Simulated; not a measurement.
## A vibration from a frozen displacement in TeAs

Theory: DFT PBEsol, scalar-relativistic, plane waves, PAW. The runs took a 420 eV cutoff, a Γ-centred 14×14×14 mesh and Gaussian smearing (0.15 eV). Spin–orbit coupling is left out, which matters for the heavy elements here. No spin polarisation. Energies are free energies at this smearing, counted from the undisturbed cell; pressure is positive in compression.

Zero of the scan (as given, not relaxed at this level; it stands at -3.0 GPa, and it needn't be the usual structure):

```xyz
2
Lattice="0.0000 2.9677 2.9677 2.9677 0.0000 2.9677 2.9677 2.9677 0.0000" Properties=species:S:1:pos:R:3 pbc="T T T"
Te    2.9677    2.9677    2.9677
As    0.0000    0.0000    0.0000
```

Every Te atom is moved by x along the Cartesian unit vector (0.707, 0.707, 0.000); the cell and all other atoms stay fixed. The cell's volume is 52.27 Å³; the moved atoms weigh 127.600 u together and the others 74.922 u. Some rows repeat others by symmetry and weren't run.

| x (Å) | ΔE (meV/cell) | total force on the moved atoms along the move (eV/Å) | pressure (GPa) |
| --- | --- | --- | --- |
| -0.2000 | 57.10 | 0.5844 | -1.8925 |
| -0.1750 | 43.44 | 0.5080 | -2.1372 |
| -0.1500 | 31.70 | 0.4315 | -2.3510 |
| -0.1250 | 21.86 | 0.3558 | -2.5335 |
| -0.1000 | 13.90 | 0.2816 | -2.6843 |
| -0.0750 | 7.77 | 0.2089 | -2.8028 |
| -0.0500 | 3.44 | 0.1380 | -2.8880 |
| -0.0250 | 0.86 | 0.0686 | -2.9395 |
| 0.0000 | 0.00 | 0.0000 | -2.9567 |
| 0.0250 | 0.86 | -0.0686 | -2.9395 |
| 0.0500 | 3.44 | -0.1380 | -2.8880 |
| 0.0750 | 7.77 | -0.2089 | -2.8028 |
| 0.1000 | 13.90 | -0.2816 | -2.6843 |
| 0.1250 | 21.86 | -0.3558 | -2.5335 |
| 0.1500 | 31.70 | -0.4315 | -2.3510 |
| 0.1750 | 43.44 | -0.5080 | -2.1372 |
| 0.2000 | 57.10 | -0.5844 | -1.8925 |

Question: What frequency belongs to this motion?

Answer: The force constant is k = −dF/dx = 2.744 eV/Å², from the parabola through x = -0.0250, 0 and 0.0250. In every cell the moved atoms swing against the rest, so the mass is μ = m₁m₂/(m₁ + m₂) = 47.205 u, and ν̃ = 521.5 cm⁻¹ × √(|k|/μ) = 126 cm⁻¹, at this cell's pressure of -3.0 GPa. To first order in x, and within 1 %, the force on every atom lies along the move and, within each of the two groups, in proportion to the atom's mass, so this is itself a mode at the zone centre of this cell.

Question: How far does the harmonic law reach?

Answer: At x = -0.200 Å, kx²/2 = 54.87 meV against the computed 57.10 meV (+4.1 %): the well is still close to harmonic there.

Question: The pressure changes with x². What does that say about the frequency under compression?

Answer: With E = k(V)x²/2, k ∝ V^(−2γ) and x scaling with the cell as V^(1/3), P − P0 = −∂E/∂V = (2γ − 2/3) ΔE/V. At x = 0.0500 Å, V(P − P0) = 52.27 × 0.06863 / 160.2 eV = 22.39 meV and ΔE = 3.44 meV, so γ = 1/3 + V(P − P0)/(2ΔE) = 3.59. This is the Grüneisen parameter of the motion under uniform scaling of the cell: shrinking the cell evenly by 1 % in volume raises the frequency by about 3.59 %.

In a metal these slopes depend on the k mesh and the smearing.

The energy rises on both sides of the undisturbed position, so this rocksalt-type cell shows no off-centring instability along the displacement tested. In the related IV–VI compounds, half-filled p bands favour alternating short and long bonds, which softens the same optic mode. TeAs has one more valence electron per formula unit, which must enter p-antibonding states. This probably weakens the drive towards distortion, while the odd electron count makes the spin-unpolarised cell metallic, so free carriers screen the long-range field that would otherwise split the longitudinal and transverse modes.

The large Grüneisen parameter of 3.59 suggests that short-range repulsion, which grows steeply on compression, only partly outweighs a softening electronic response. The slight stiffening at large displacement fits the same picture. Because the cell is under tension, relaxing its volume should shorten the bonds and raise the frequency above 126 cm⁻¹. A stable zone-centre mode doesn't rule out distortions that enlarge the cell, such as a Peierls-like pairing at other wavevectors.

Cost: 9 of the runs behind this (PBEsol single point; inputs of 2 atoms) took 8 to 27 s of wall time each (median 25 s), on one thread of Arm Neoverse V1 or Intel Xeon Platinum 8488C (Sapphire Rapids). Launch command: `dft run input.yaml --threads 1 --pin off --max-ram 2560MiB --backend cpu --events-out ev --progress --plain --runs-dir out`. The hosts were shared, and the program was a development build.
